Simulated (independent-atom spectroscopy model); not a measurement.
Peak areas are calculated for a homogeneous solid (computed cross sections, dipole angular factors, TPP-2M paths, tabulated binding energies of the elements, no chemical shifts). The TPP-2M gap parameter is set to 0, which shortens the paths if the solid is an insulator. Listed are full shells bound by more than 14 eV, with kinetic energy above 150 eV and area above 1 % of the strongest (a doublet is listed only if both partners pass the cuts on binding and kinetic energy, and then whole if its stronger partner passes 1 %); Auger lines and the 2s levels of N, O and F are left out, and shallow levels are bands in real solids. Conditions: photon energy 1486.7 eV, 60° between source and analyser; density 7.397 g/cm³.

Task: Every element of the compound shows at least one peak. Which elements are present, and in what ratio?

| binding energy (eV) | relative intensity |
| --- | --- |
| 20.0 | 4.7 |
| 36.0 | 1.6 |
| 40.4 | 17.1 |
| 41.9 | 11.9 |
| 103.3 | 24.5 |
| 142.6 | 52.3 |
| 169.4 | 7.0 |
| 271.0 | 18.5 |
| 286.0 | 8.3 |
| 378.6 | 6.9 |
| 573.0 | 100.0 |
| 583.4 | 68.6 |
| 820.8 | 47.2 |
| 870.8 | 21.4 |
| 1006.0 | 13.3 |
| 1189.6 | 76.8 |
| 1221.9 | 49.3 |

In this model the signal per atom, relative to the largest, is 1.00 for the peak at 1189.6, 0.868 for the peak at 573.0.

Result: Gd₂Te₃. Assignments: 20.0 Gd 5p, 36.0 Gd 5s, 40.4 Te 4d5/2, 41.9 Te 4d3/2, 103.3 Te 4p, 142.6 Gd 4d, 169.4 Te 4s, 271.0 Gd 4p3/2, 286.0 Gd 4p1/2, 378.6 Gd 4s, 573.0 Te 3d5/2, 583.4 Te 3d3/2, 820.8 Te 3p3/2, 870.8 Te 3p1/2, 1006.0 Te 3s, 1189.6 Gd 3d5/2, 1221.9 Gd 3d3/2. Intensity over signal per atom gives Gd 76.8/1.00 ≈ 77, Te 100.0/0.868 ≈ 120, in the ratio 2 : 3.
